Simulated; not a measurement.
## Coordination and ¹⁷O quadrupole coupling in SrHfO₃

Cell: a Materials Project structure (computed, not necessarily an observed phase), taken as it stands.

```cif
data_SrHfO3
_symmetry_space_group_name_H-M 'Pnma'
_symmetry_Int_Tables_number 62
_cell_length_a 5.7770
_cell_length_b 8.1407
_cell_length_c 5.7605
_cell_angle_alpha 90.000
_cell_angle_beta 90.000
_cell_angle_gamma 90.000
loop_
_atom_site_label
_atom_site_type_symbol
_atom_site_symmetry_multiplicity
_atom_site_Wyckoff_symbol
_atom_site_fract_x
_atom_site_fract_y
_atom_site_fract_z
Sr Sr 4 c 0.5244 0.2500 0.5052
Hf Hf 4 b 0.0000 0.0000 0.5000
O9 O 8 d 0.2807 0.4652 0.7193
O17 O 4 c 0.9866 0.2500 0.4337
```

One atom of each set is listed.

All values are calculated (DFT, r2SCAN, plane waves and PAW, scalar-relativistic, 500 eV cutoff, Γ-centred 4×3×4 k-points, Fermi–Dirac smearing 0.02 eV), not measured.

Q(¹⁷O) = -25.58 mb.

(1) Rank these O sites by |C_Q|, smallest first.
A. O17: 2 Hf at 2.07 Å, angle 158°; also 4 Sr at 2.54–3.24 Å
B. O9: 2 Hf at 2.07–2.08 Å, angle 159°; also 3 Sr at 2.56–2.88 Å

Answers

(1) A (0.461 MHz, η = 0.17), B (0.558 MHz, η = 0.20).

Without spin–orbit coupling the gradients at and beside Hf can be off by some per cent, at some sites by more.

Timing: the run behind this (20 atoms in its input) needed 70 s of wall time on one thread of Intel Xeon 6975P-C (Granite Rapids). The command was `dft run input.yaml --threads 1 --pin off --max-ram 2560MiB --backend cpu --events-out ev --progress --plain --runs-dir out`. The host was shared, and the program was a development build.
